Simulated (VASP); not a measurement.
# MgSiN2 (Pna2_1) in VASP: further runs

Runs on MgSiN2. Level: r2SCAN. Tasks: relaxation of cell and atoms.

Everything below comes from runs of VASP 6.6.1. Logs are shortened: lines on timing, memory, paths and dates and some standing lists are left out, and cuts for length are marked.

## Step 1: Starting point

It takes space group Pna2_1 (No. 33, orthorhombic). The conventional cell has a = 5.271 Å, b = 6.469 Å, c = 4.984 Å, α = 90.00°, β = 90.00°, γ = 90.00°. Mg (site symmetry 1) has 4 N at 2.06 to 2.13 Å as nearest neighbours. Si (site symmetry 1) is surrounded by 4 N at 1.73 to 1.77 Å. Around N (site symmetry 1) lie 2 Si at 1.73 to 1.74 Å. N (site symmetry 1) is surrounded by 2 Si at 1.76 to 1.77 Å.

## Step 2: Relaxation of cell and atoms, r2SCAN

Input file INCAR:

```
SYSTEM = MgSiN2
  PREC = Accurate
  ENCUT = 600
  EDIFF = 1E-6
  ISMEAR = 0
  SIGMA = 0.03
  LREAL = .False.
  LASPH = .True.
  NELM = 80
  ALGO = Normal
  ISIF = 3
  LWAVE = .False.
  LCHARG = .False.
  METAGGA = R2SCAN
  LMIXTAU = .True.
  IBRION = 2
  NSW = 90
  EDIFFG = -0.01
  KPAR = 4
```

Input file KPOINTS:

```
Automatic mesh
0
Gamma
  6 4 6
  0 0 0
```

Input file POSCAR:

```
MgSiN2
1.0
    5.2707800000      0.0000000000      0.0000000000
    0.0000000000      6.4691600000      0.0000000000
    0.0000000000      0.0000000000      4.9840100000
Mg Si N
4 4 8
Direct
    0.0844800000      0.6225500000      0.9866000000
    0.9155200000      0.3774500000      0.4866000000
    0.4155200000      0.1225500000      0.4866000000
    0.5844800000      0.8774500000      0.9866000000
    0.0693000000      0.1249000000      0.0000000000
    0.9307000000      0.8751000000      0.5000000000
    0.4307000000      0.6249000000      0.5000000000
    0.5693000000      0.3751000000      0.0000000000
    0.0485500000      0.0956200000      0.3472000000
    0.9514500000      0.9043800000      0.8472000000
    0.4514500000      0.5956200000      0.8472000000
    0.5485500000      0.4043800000      0.3472000000
    0.1085900000      0.6552700000      0.4102000000
    0.8914100000      0.3447300000      0.9102000000
    0.3914100000      0.1552700000      0.9102000000
    0.6085900000      0.8447300000      0.4102000000
```

Potentials or basis: VASP PAW PBE potentials, release 64 (Mg, Si, N).

Command:

```sh
$ cat potpaw_PBE.64/Mg/POTCAR potpaw_PBE.64/Si/POTCAR potpaw_PBE.64/N/POTCAR > POTCAR
$ mpirun -np 4 vasp_std > vasp.out
```

OUTCAR:

```text
SYSTEM = MgSiN2
   PREC = Accurate
   ENCUT = 600
   EDIFF = 1E-6
   ISMEAR = 0
   LREAL = .False.
   LASPH = .True.
   NELM = 80
   ISIF = 3
   METAGGA = R2SCAN
   IBRION = 2
   NSW = 90
   EDIFFG = -0.01

 ion  position               nearest neighbor table
   1  0.084  0.623  0.987-  11 2.06  10 2.07  14 2.10  13 2.13   8 3.02   6 3.03   7 3.04   2 3.09
                             2 3.09   4 3.11   4 3.11   6 3.14   7 3.14   8 3.15   5 3.22   5 3.25
   2  0.916  0.377  0.487-  12 2.06   9 2.07  13 2.10  14 2.13   7 3.02   5 3.03   8 3.04   1 3.09
                             1 3.09   3 3.11   3 3.11   5 3.14   8 3.14   7 3.15   6 3.22   6 3.25
   3  0.416  0.123  0.487-   9 2.06  12 2.07  16 2.10  15 2.13   6 3.02   8 3.03   5 3.04   4 3.09
                             4 3.09   2 3.11   2 3.11   8 3.14   5 3.14   6 3.15   7 3.22   7 3.25
   4  0.584  0.877  0.987-  10 2.06  11 2.07  15 2.10  16 2.13   5 3.02   7 3.03   6 3.04   3 3.09
                             3 3.09   1 3.11   1 3.11   7 3.14   6 3.14   5 3.15   8 3.22   8 3.25
   5  0.069  0.125  0.000-  10 1.73   9 1.74  14 1.76  15 1.77   4 3.02   2 3.03   3 3.04   6 3.06
                             6 3.06   8 3.09   8 3.09   2 3.14   3 3.14   4 3.15   1 3.22   1 3.25
   6  0.931  0.875  0.500-   9 1.73  10 1.74  13 1.76  16 1.77   3 3.02   1 3.03   4 3.04   5 3.06
                             5 3.06   7 3.09   7 3.09   1 3.14   4 3.14   3 3.15   2 3.22   2 3.25
   7  0.431  0.625  0.500-  12 1.73  11 1.74  16 1.76  13 1.77   2 3.02   4 3.03   1 3.04   8 3.06
                             8 3.06   6 3.09   6 3.09   4 3.14   1 3.14   2 3.15   3 3.22   3 3.25
   8  0.569  0.375  0.000-  11 1.73  12 1.74  15 1.76  14 1.77   1 3.02   3 3.03   2 3.04   7 3.06
                             7 3.06   5 3.09   5 3.09   3 3.14   2 3.14   1 3.15   4 3.22   4 3.25
   9  0.049  0.096  0.347-   6 1.73   5 1.74   3 2.06   2 2.07
  10  0.951  0.904  0.847-   5 1.73   6 1.74   4 2.06   1 2.07
  11  0.451  0.596  0.847-   8 1.73   7 1.74   1 2.06   4 2.07
  12  0.549  0.404  0.347-   7 1.73   8 1.74   2 2.06   3 2.07
  13  0.109  0.655  0.410-   6 1.76   7 1.77   2 2.10   1 2.13
  14  0.891  0.345  0.910-   5 1.76   8 1.77   1 2.10   2 2.13
  15  0.391  0.155  0.910-   8 1.76   5 1.77   4 2.10   3 2.13
  16  0.609  0.845  0.410-   7 1.76   6 1.77   3 2.10   4 2.13

  LATTYP: Found a simple orthorhombic cell.
 ALAT       =     4.9840100000
 B/A-ratio  =     1.0575380065
 C/A-ratio  =     1.2979829495

  Lattice vectors:

 A1 = (   0.0000000000,   0.0000000000,   4.9840100000)
 A2 = (   5.2707800000,   0.0000000000,   0.0000000000)
 A3 = (   0.0000000000,   6.4691600000,   0.0000000000)

Analysis of symmetry for initial positions (statically):
=====================================================================
 Subroutine PRICEL returns:
 Original cell was already a primitive cell.

 Routine SETGRP: Setting up the symmetry group for a
 simple orthorhombic supercell.

 Subroutine GETGRP returns: Found  4 space group operations
 (whereof  1 operations were pure point group operations)
[... 178 lines left out ...]
 non-spin polarized calculation
 Gauss-broadening in eV      SIGMA  =   0.03
  energy-cutoff  :      600.00
  volume of cell :      169.94
 maximum number of plane-waves:      5707
   NGX = 21   NGY = 25   NGZ = 19

--------------------------------------- Ionic step        1  -------------------------------------------

 number of electron      64.0000009 magnetization

 Free energy of the ion-electron system (eV)
  ---------------------------------------------------
  ext. energy  EPLUGINS =         0.00000000
  ---------------------------------------------------
  free energy    TOTEN  =      -147.28808632 eV

  energy without entropy =     -147.28808632  energy(sigma->0) =     -147.28808632

------------------------ aborting loop because EDIFF is reached ----------------------------------------

  FORCE on cell =-STRESS in cart. coord.  units (eV):
  Direction    XX          YY          ZZ          XY          YZ          ZX
  --------------------------------------------------------------------------------------
  -------------------------------------------------------------------------------------
  Total       -0.9092940     -1.2182833     -0.5146404      0.0000000      0.0000000      0.0000000
  in kB       -8.5726129    -11.4856927     -4.8519099      0.0000000      0.0000000      0.0000000
  external PRESSURE =      -8.3034052 kB  Pullay stress =       0.0000000 kB
[... 131 lines left out ...]
  FREE ENERGIE OF THE ION-ELECTRON SYSTEM (eV)
  ---------------------------------------------------
  free  energy   TOTEN  =      -147.2931917856 eV

  energy  without entropy=     -147.2931917856  energy(sigma->0) =     -147.29319179

[... ionic steps 4 to 10 ...]

--------------------------------------- Ionic step       11  -------------------------------------------

 number of electron      64.0000007 magnetization

------------------------ aborting loop because EDIFF is reached ----------------------------------------
[... 95 lines left out ...]
--------------------------------------- Ionic step       13  -------------------------------------------

 number of electron      64.0000007 magnetization

 Free energy of the ion-electron system (eV)
  ---------------------------------------------------
  ext. energy  EPLUGINS =         0.00000000
  ---------------------------------------------------
  free energy    TOTEN  =      -147.29395376 eV

  energy without entropy =     -147.29395376  energy(sigma->0) =     -147.29395376

 E-fermi :   5.1043     XC(G=0): -11.2637

 val. band max:        4.9006012750   @ k =   0.0000   0.5000   0.5000
 cond. band min:       9.6995179594   @ k =   0.0000   0.0000   0.0000
 fundamental gap:      4.7989166844
 Fermi energy:         5.1043223902

 k-point     1 :       0.0000    0.0000    0.0000
  band No.  band energies     occupation
      1     -12.1904      2.00000
      2     -10.7066      2.00000
      3     -10.5784      2.00000
      4      -9.2873      2.00000
      5      -9.2839      2.00000
      6      -9.1264      2.00000
[... 1045 lines left out ...]
     40      12.8236      0.00000
     41      13.2896      0.00000

 [... further k-points ...]

------------------------ aborting loop because EDIFF is reached ----------------------------------------

  FORCE on cell =-STRESS in cart. coord.  units (eV):
  Direction    XX          YY          ZZ          XY          YZ          ZX
  --------------------------------------------------------------------------------------
  -------------------------------------------------------------------------------------
  Total       -0.0003043      0.0238756      0.0013631      0.0000000      0.0000000      0.0000000
  in kB       -0.0028795      0.2259401      0.0128991      0.0000000      0.0000000      0.0000000
  external PRESSURE =       0.0786532 kB  Pullay stress =       0.0000000 kB
[... 31 lines left out ...]
  FREE ENERGIE OF THE ION-ELECTRON SYSTEM (eV)
  ---------------------------------------------------
  free  energy   TOTEN  =      -147.2939537644 eV

  energy  without entropy=     -147.2939537644  energy(sigma->0) =     -147.29395376

 reached required accuracy - stopping structural energy minimisation
```

CONTCAR:

```text
MgSiN2
   1.00000000000000
     5.2696939208172635    0.0000000000000000    0.0000000000000000
     0.0000000000000000    6.4481159665946324    0.0000000000000000
     0.0000000000000000    0.0000000000000000    4.9825582249854659
  Mg              Si              N
     4     4     8
Direct
     0.0845546547174360    0.6228343531609807    0.9873709994900648
     0.9154453452825642    0.3771656468390193    0.4873709994900648
     0.4154453452825640    0.1228343531609806    0.4873709994900648
     0.5845546547174358    0.8771656468390193    0.9873709994900648
     0.0702801626168418    0.1254293128460230    0.9997087689344358
     0.9297198373831580    0.8745706871539770    0.4997087689344360
[... 8 lines left out ...]
     0.3908526269869642    0.1555225836342466    0.9099896120103684
     0.6091473730130358    0.8444774163657535    0.4099896120103685

  0.00000000E+00  0.00000000E+00  0.00000000E+00
  0.00000000E+00  0.00000000E+00  0.00000000E+00
  0.00000000E+00  0.00000000E+00  0.00000000E+00
  0.00000000E+00  0.00000000E+00  0.00000000E+00
  0.00000000E+00  0.00000000E+00  0.00000000E+00
  0.00000000E+00  0.00000000E+00  0.00000000E+00
[... 8 lines left out ...]
  0.00000000E+00  0.00000000E+00  0.00000000E+00
  0.00000000E+00  0.00000000E+00  0.00000000E+00
```

It took 28 min on 4 MPI ranks of Intel Xeon Platinum 8375C at 2.90GHz (Ice Lake), shared host; peak memory 0.56 GiB.

Results:

- Free energy: -147.2940 eV
- Relaxed volume: 10.58 Å³/atom
- Relaxed cell: a = 5.270 Å, b = 6.448 Å, c = 4.983 Å, α = 90.00°, β = 90.00°, γ = 90.00°
- Space group after relaxing (to 0.05 Å): Pna2_1 (No. 33)
- Energy gained by relaxing: 0.4 meV/atom
- Ionic steps: 13
- Pressure after relaxing: 0.0 GPa
- Largest force after relaxing: 0.006 eV/Å
- Band gap on the k mesh: 4.80 eV, indirect (least direct gap 5.22 eV)

Forces on the atoms (eV/Å):
```
Mg   0.000 -0.002  0.002
Mg   0.000  0.002  0.002
Mg   0.000 -0.002  0.002
Mg   0.000  0.002  0.002
Si   0.001  0.001 -0.001
Si  -0.001 -0.001 -0.001
Si  -0.001  0.001 -0.001
Si   0.001 -0.001 -0.001
N   -0.002  0.001 -0.003
N    0.002 -0.001 -0.003
N    0.002  0.001 -0.003
N   -0.002 -0.001 -0.003
N    0.004 -0.004  0.002
N   -0.004  0.004  0.002
N   -0.004 -0.004  0.002
N    0.004  0.004  0.002
```

Step by step:
| step | energy change (eV) | largest force (eV/Å) | pressure (GPa) | volume (Å³) |
| --- | --- | --- | --- | --- |
| 1 | 0.0000 | 0.2059 | -0.83 | 169.94 |
| 2 | -0.0002 | 0.1972 | 0.93 | 168.59 |
| 3 | -0.0051 | 0.0313 | 0.05 | 169.26 |
| 4 | -0.0056 | 0.0254 | 0.07 | 169.26 |
| 5 | -0.0056 | 0.0217 | 0.06 | 169.26 |
| 6 | -0.0057 | 0.0245 | -0.05 | 169.35 |
| 7 | -0.0057 | 0.0221 | -0.04 | 169.34 |
| 8 | -0.0058 | 0.0105 | -0.02 | 169.32 |
| 9 | -0.0058 | 0.0116 | -0.01 | 169.32 |
| 10 | -0.0058 | 0.0146 | -0.01 | 169.31 |
| 11 | -0.0058 | 0.0129 | -0.01 | 169.32 |
| 12 | -0.0059 | 0.0116 | 0.02 | 169.30 |
| 13 | -0.0059 | 0.0063 | 0.01 | 169.31 |

Final structure:
```xyz
16
Lattice="5.2697 0.0000 0.0000 0.0000 6.4481 0.0000 0.0000 0.0000 4.9826" Properties=species:S:1:pos:R:3 pbc="T T T"
Mg    0.4456    4.0161    4.9196
Mg    4.8241    2.4320    2.4284
Mg    2.1893    0.7920    2.4284
Mg    3.0804    5.6561    4.9196
Si    0.3704    0.8088    4.9811
Si    4.8993    5.6393    2.4898
Si    2.2645    4.0328    2.4898
Si    3.0052    2.4153    4.9811
N     0.2564    0.6154    1.7286
N     5.0133    5.8327    4.2199
N     2.3785    3.8394    4.2199
N     2.8912    2.6087    1.7286
N     0.5752    4.2269    2.0428
N     4.6945    2.2212    4.5341
N     2.0597    1.0028    4.5341
N     3.2100    5.4453    2.0428
```

Caveat: the PAW data sets were made with another functional, which shifts forces and pressure a little. r2SCAN opens gaps a little over a GGA but as a rule still falls short of measured ones.

## Step 3: Relaxation of cell and atoms, r2SCAN

This run uses another cell than the first one, of 10.58 Å³/atom, 0.996 times its volume.

INCAR: that of step 2 with these lines changed.

```diff
@@ -3,3 +3,3 @@
   ENCUT = 600
-  EDIFF = 1E-6
+  EDIFF = 1E-7
   ISMEAR = 0
@@ -17,3 +17,3 @@
   NSW = 90
-  EDIFFG = -0.01
+  EDIFFG = -0.005
   KPAR = 4
```

KPOINTS is that of step 2.

Input file POSCAR:

```
MgSiN2                                  
1.0
    5.2696939208      0.0000000000      0.0000000000
    0.0000000000      6.4481159666      0.0000000000
    0.0000000000      0.0000000000      4.9825582250
  Mg              Si              N             
     4     4     8
Direct
     0.0845546547174360    0.6228343531609807    0.9873709994900648
     0.9154453452825642    0.3771656468390193    0.4873709994900648
     0.4154453452825640    0.1228343531609806    0.4873709994900648
     0.5845546547174358    0.8771656468390193    0.9873709994900648
     0.0702801626168418    0.1254293128460230    0.9997087689344358
     0.9297198373831580    0.8745706871539770    0.4997087689344360
     0.4297198373831582    0.6254293128460230    0.4997087689344360
     0.5702801626168420    0.3745706871539770    0.9997087689344358
     0.0486481583171656    0.0954368764070745    0.3469306195651375
     0.9513518416828344    0.9045631235929255    0.8469306195651375
     0.4513518416828344    0.5954368764070745    0.8469306195651375
     0.5486481583171656    0.4045631235929255    0.3469306195651375
     0.1091473730130358    0.6555225836342465    0.4099896120103685
     0.8908526269869642    0.3444774163657534    0.9099896120103684
     0.3908526269869642    0.1555225836342466    0.9099896120103684
     0.6091473730130358    0.8444774163657535    0.4099896120103685
```

Potentials or basis: VASP PAW PBE potentials, release 64 (Mg, Si, N).

Command:

```sh
$ cat potpaw_PBE.64/Mg/POTCAR potpaw_PBE.64/Si/POTCAR potpaw_PBE.64/N/POTCAR > POTCAR
$ mpirun -np 4 vasp_std > vasp.out
```

Wall time 11 min (4 MPI ranks of Intel Xeon Platinum 8375C at 2.90GHz (Ice Lake), shared host); peak memory 0.56 GiB.

It converged, with:

| Quantity | Value |
| --- | --- |
| Free energy | -147.2937 eV |
| Energy gained by relaxing | 0.0 meV/atom |
| Ionic steps | 3 |
| Pressure after relaxing | 0.0 GPa |
| Largest force after relaxing | 0.004 eV/Å |
| Band gap on the k mesh | 4.80 eV, indirect (least direct gap 5.22 eV) |

Forces on the atoms (eV/Å):
```
Mg   0.001 -0.001  0.001
Mg  -0.001  0.001  0.001
Mg  -0.001 -0.001  0.001
Mg   0.001  0.001  0.001
Si  -0.004  0.000 -0.001
Si   0.004  0.000 -0.001
Si   0.004  0.000 -0.001
Si  -0.004  0.000 -0.001
N   -0.002 -0.001 -0.001
N    0.002  0.001 -0.001
N    0.002 -0.001 -0.001
N   -0.002  0.001 -0.001
N   -0.001  0.000  0.001
N    0.001  0.000  0.001
N    0.001  0.000  0.001
N   -0.001  0.000  0.001
```

Final structure:
```
CELL_PARAMETERS angstrom
5.26970 0.00000 0.00000
0.00000 6.44832 0.00000
0.00000 0.00000 4.98261
ATOMIC_POSITIONS crystal
Mg 0.08456 0.62283 0.98738
Mg 0.91544 0.37717 0.48738
Mg 0.41544 0.12283 0.48738
Mg 0.58456 0.87717 0.98738
Si 0.07029 0.12544 0.99970
Si 0.92971 0.87456 0.49970
Si 0.42971 0.62544 0.49970
Si 0.57029 0.37456 0.99970
N 0.04864 0.09544 0.34691
N 0.95136 0.90456 0.84691
N 0.45136 0.59544 0.84691
N 0.54864 0.40456 0.34691
N 0.10917 0.65550 0.41000
N 0.89083 0.34450 0.91000
N 0.39083 0.15550 0.91000
N 0.60917 0.84450 0.41000
```

Levels at points of the mesh, in eV from the valence-band top:
```
           k point  band 30  band 31  band 32  band 33  band 34  band 35
(0.00, 0.00, 0.00)    -0.57    -0.51    -0.42     4.80     6.03     6.21
(0.50, 0.00, 0.00)    -0.46    -0.43    -0.43     5.83     5.83     6.71
(0.00, 0.50, 0.00)    -0.81    -0.78    -0.78     5.76     5.76     6.50
(0.50, 0.50, 0.00)    -0.67    -0.40    -0.40     6.82     6.82     7.10
(0.00, 0.00, 0.50)    -0.71    -0.44    -0.44     5.97     5.97     6.64
(0.50, 0.00, 0.50)    -0.49    -0.49    -0.49     6.03     6.03     6.03
(0.00, 0.50, 0.50)    -0.79     0.00     0.00     6.62     6.62     7.22
(0.50, 0.50, 0.50)    -0.43    -0.38    -0.38     6.08     6.08     6.91
```

Caveat: the PAW data sets were made with another functional, which shifts forces and pressure a little.
